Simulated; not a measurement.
Runs of the program on SnSb (Stistaite). Symmetry: R-3m, No. 166, trigonal system. Conventional cell: a = 4.307 Å, b = 4.307 Å, c = 10.721 Å, α = 90.00°, β = 90.00°, γ = 120.00°. Around Sb (site symmetry -3m) lie 6 Sn at 3.06 Å. Sn (site symmetry -3m) is surrounded by 6 Sb at 3.06 Å.

| task | level | spin | cell | k mesh | points for each segment of the path | gap on the mesh (eV) | pressure (GPa) | relaxed volume (Å³/atom) |
| --- | --- | --- | --- | --- | --- | --- | --- | --- |
| relaxation of cell and atoms | PBEsol | off | relaxed | 8 × 8 × 8 | - | - | 0.0 | 28.19 |
| relaxation of cell and atoms | LDA | off | relaxed | 8 × 8 × 8 | - | - | 0.0 | (a) |
| band structure | LDA | SOC, no magnetisation | as given | 6 × 6 × 6 | 14 | none | -2.3 | - |
| band structure | LDA | off | as given | 8 × 8 × 8 | 14 | none | (b) | - |
| band structure | PBEsol | off | as given | 8 × 8 × 8 | 14 | none | -1.0 | - |

Alike in all rows: potentials or basis built-in PAW; cutoff (eV) 420; smearing fermi-dirac 0.05 eV.

Question: Estimate the missing entries.

Answer: (a) 27.52; (b) -2.4.

Caveats: the PAW data sets come from PBE, with cores solved anew for the run's functional, which leaves a small shift of forces and pressure; the plane-wave basis is chosen anew once the cell has moved, so the energies of steps on either side of that aren't comparable (some runs); spin-orbit coupling is left out, which moves the levels of the heavy elements (some runs).

A k mesh can miss the band edges, and rows without SOC leave out spin-orbit coupling on Sb, Sn.

A gap of «none» marks a metal or a gap under the smearing width.

Runs at the PBE level aren't shown here.

Wall-clock times with 2 atoms in the input: PBEsol band structure, 2.3 s; LDA band structure, 3 s; PBEsol cell relaxation, 3.6 s; LDA cell relaxation, 5.5 s; LDA band structure with spin-orbit coupling, 13 s. They ran on 2 threads of Intel Xeon 6975P-C (Granite Rapids). Launch command: `dft run input.yaml --threads 2 --pin off --max-ram 5632MiB --backend cpu --events-out ev --progress --plain --runs-dir out`. This isn't a like-for-like benchmark. The hosts were shared, and the program was a development build.
